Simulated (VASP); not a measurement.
Input of a VASP 6.6.1 run:

INCAR

```
SYSTEM = TaSe2
ALGO = Normal
EDIFF = 1E-6
EDIFFG = -0.01
ENCUT = 600
GGA = PS
IBRION = 2
ISIF = 3
ISMEAR = -1
LASPH = .True.
LCHARG = .False.
LREAL = .False.
LWAVE = .False.
NELM = 100
NSW = 60
PREC = Accurate
PSTRESS = 20
SIGMA = 0.05
```

Contents of KPOINTS:

```
k-points
0
Gamma
  7 7 2
  0 0 0
```

POSCAR

```
TaSe2
1.0
    3.4300000000      0.0000000000      0.0000000000
   -1.7150000000      2.9704671350      0.0000000000
    0.0000000000      0.0000000000     12.7100000000
Ta Se
2 4
Direct
    0.0000000000      0.0000000000      0.7500000000
    0.0000000000      0.0000000000      0.2500000000
    0.6666666667      0.3333333333      0.8820000000
    0.3333333333      0.6666666667      0.3820000000
    0.6666666667      0.3333333333      0.6180000000
    0.3333333333      0.6666666667      0.1180000000
```

Potentials or basis: VASP PAW PBE potentials, release 64 (Ta_pv, Se).

Run with:

```console
$ cat potpaw_PBE.64/Ta_pv/POTCAR potpaw_PBE.64/Se/POTCAR > POTCAR
$ mpirun -np 1 vasp_std > vasp.out
```

(1) What does it give for the relaxed cell?

(2) Estimate the band gap on the k mesh.

(3) Predict the space group after relaxing (to 0.05 Å).

(4) What does it give for the relaxed volume?

Answers

(1) a = 3.399 Å, b = 3.399 Å, c = 12.121 Å, α = 90.00°, β = 90.00°, γ = 120.00°.

(2) none (metal or under the smearing width).

(3) P6_3/mmc (No. 194).

(4) 20.21 Å³/atom.

Caveat: the cell is relaxed towards a set pressure, so the enthalpy falls and the energy may rise; the PAW data sets were made with another functional, which shifts forces and pressure a little; this functional lacks dispersion, which binds the layers, so the pressure and a relaxed spacing across them are unreliable.

Run time: the PBEsol cell relaxation behind this (6 atoms in its input) took 6 min of wall time on one MPI rank of Intel Xeon 6975P-C (Granite Rapids). The host was shared, so the time is rough.
